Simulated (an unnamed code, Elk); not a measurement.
**Deforming PbSe**

```xyz
2
Lattice="0.0000 3.0621 3.0621 3.0621 0.0000 3.0621 3.0621 3.0621 0.0000" Properties=species:S:1:pos:R:3 pbc="T T T"
Pb    0.0000    0.0000    0.0000
Se    3.0621    3.0621    3.0621
```

Atoms are numbered in the order listed.

The cell is COD entry 9008695, as deposited and not checked against the literature; nothing was relaxed.

Spin–orbit coupling is left out, though it moves levels of the heavy atoms by tenths of an eV or more.

All numbers below come from DFT, PBE, all-electron APW+lo, Dirac cores, scalar-relativistic bands in Elk 11.2.3 with local patches.

Numerical set-up: a Γ-centred 8×8×8 k mesh, Fermi–Dirac smearing of 0.0136 eV, R·Kmax = 8 on the mean sphere radius, lmax = 10, no spin polarisation; the unnamed code's LAPW agrees with Elk's plain run of this crystal within 0.15 eV in the gap (where the two part, Elk's levels and gaps are left out).

x, y and z are the Cartesian axes of the cell as listed; fractional coordinates follow a strain, and an engineering shear is twice the off-diagonal strain component.

Vzz stands for the principal value of largest size of the field-gradient tensor, whatever its axis.

No spin–orbit coupling: at heavy atoms the gradients can be off by tens of per cent for that reason.

Task: With this change (atom 1 (Pb) moved by (0.0700, 0.0000, 0.0000) Å), what becomes of the field gradients?

Result: Vzz in 10²¹ V/m²: Pb1 0 → -1.00 (η = 0.00), Se2 0 → 0.07 (η = 0.00).

With z strained by +1 % at fixed volume: Vzz in 10²¹ V/m²: Pb1 0 → 4.60 (η = 0.00), Se2 0 → 0.35 (η = 0.00).

Task: With this change (x and y strained by +2 %, z held), what becomes of the field gradients?

Result: Vzz in 10²¹ V/m²: Pb1 0 → -5.96 (η = 0.00), Se2 0 → -0.46 (η = 0.00).

Task: With this change (equal xy, yz and zx engineering shear strains of -3 %), what becomes of the field gradients?

Result: Vzz in 10²¹ V/m²: Pb1 0 → 0.42 (η = 0.00), Se2 0 → -2.10 (η = 0.00).

With equal xy, yz and zx engineering shear strains of -1 %: Vzz in 10²¹ V/m²: Pb1 0 → 0.22 (η = 0.00), Se2 0 → -0.69 (η = 0.00).

Task: With this change (equal xy, yz and zx engineering shear strains of +2 %), what becomes of the field gradients?

Result: Vzz in 10²¹ V/m²: Pb1 0 → -0.36 (η = 0.00), Se2 0 → 1.37 (η = 0.00).

Task: With this change (equal xy, yz and zx engineering shear strains of -2 %), what becomes of the field gradients?

Result: Vzz in 10²¹ V/m²: Pb1 0 → 0.43 (η = 0.00), Se2 0 → -1.37 (η = 0.00).

Task: With this change (equal xy, yz and zx engineering shear strains of +3 %), what becomes of the field gradients?

Result: Vzz in 10²¹ V/m²: Pb1 0 → -0.37 (η = 0.00), Se2 0 → 2.24 (η = 0.00).

Wall times with 2 atoms in the input: unnamed code, 51 s, on one thread of Arm Neoverse N1 (where recorded). Time covers all that its run computed. Some hosts were shared, and the unnamed code was a development build.
